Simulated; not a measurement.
## BN: Fe on a B site

Method: DFT PBE+D3(BJ), scalar-relativistic, plane waves, PAW. Settings: 420 eV cutoff, 2×2×2 k-mesh, shifted by half a step, Gaussian smearing of 0.01 eV, collinear spin.

Host crystal, relaxed:

```cif
data_structure
_symmetry_space_group_name_H-M 'P 1'
_symmetry_Int_Tables_number 1
_cell_length_a 3.9820
_cell_length_b 2.5052
_cell_length_c 3.5671
_cell_angle_alpha 79.867
_cell_angle_beta 38.267
_cell_angle_gamma 61.866
_cell_volume 18.16
loop_
_atom_site_label
_atom_site_type_symbol
_atom_site_fract_x
_atom_site_fract_y
_atom_site_fract_z
_atom_site_occupancy
B1 B 0.00011 0.00011 0.99989 1
N1 N 0.66659 0.66659 0.33341 1
```

Supercell of 24 atoms, rows in host cell vectors: 3 -1 -2; -2 0 3; 0 -2 -1. Atoms relax at the host's cell from a start displaced at random by 0.05 Å near the defect, so other minima may exist. The cell is small, so energies carry finite-size errors of tenths of an eV. The host's Kohn–Sham gap is 3.54 eV. Atoms are taken from and returned to the elements' standard states. Charged cells are corrected for image charges with the computed static dielectric tensor (mean 5.4) and aligned with the host's potential at far atoms (alignment terms reach 0.82 eV; the program doubts the alignment in some charges, where it is up to 0.36 eV). No band-filling term is added, and the Fermi level counts from the host's valence band top.

Defect: Fe on a B site set at (0.000, 0.000, 0.000) of the host cell. In charges +1, 0, -1 some atom moved by up to 1.2 Å, so the relaxed defect can differ in kind from the start. Before relaxation its nearest neighbours are 3 N at 1.45 Å.

```tsv
charge	E_f at the valence band top (eV)	over the neutral state (eV)	moment (μB)	largest move (Å)	atoms near the site
+1	4.91	-0.93	2.00	1.06	2 N at 1.77 Å, 1 N at 1.79 Å, 1 N at 2.22 Å, 1 B at 2.56 Å, 1 B at 2.58 Å, 1 B at 2.69 Å
0	5.84	0.00	1.00	1.12	1 N at 1.79 Å, 2 N at 1.81 Å, 1 N at 2.28 Å, 2 B at 2.53 Å, 2 B at 2.68 Å
-1	8.84	3.00	4.00	1.18	1 N at 1.89 Å, 2 N at 1.90 Å, 1 N at 2.22 Å, 1 B at 2.50 Å, 1 B at 2.51 Å, 1 B at 2.70 Å, 1 B at 2.71 Å
```

Among the charges computed the stable one is +1 at the valence band top, changing to 0 at 0.93 eV, changing to -1 at 3.00 eV.

Wall times with 24 atoms in the input, where recorded: PBE+D3(BJ) single point, 1.3 s on 4 threads of Arm Neoverse V2; PBE+D3(BJ) relaxation (3 runs), 96 s to 3.9 min each on 4 threads of Arm Neoverse V1. Launch command: `dft run input.yaml --threads 4 --pin off --max-ram 10240MiB --backend cpu --events-out ev --progress --plain --runs-dir out`. Each time covers all that its run computed. The machines were shared, so the times are rough. The program was a development build.
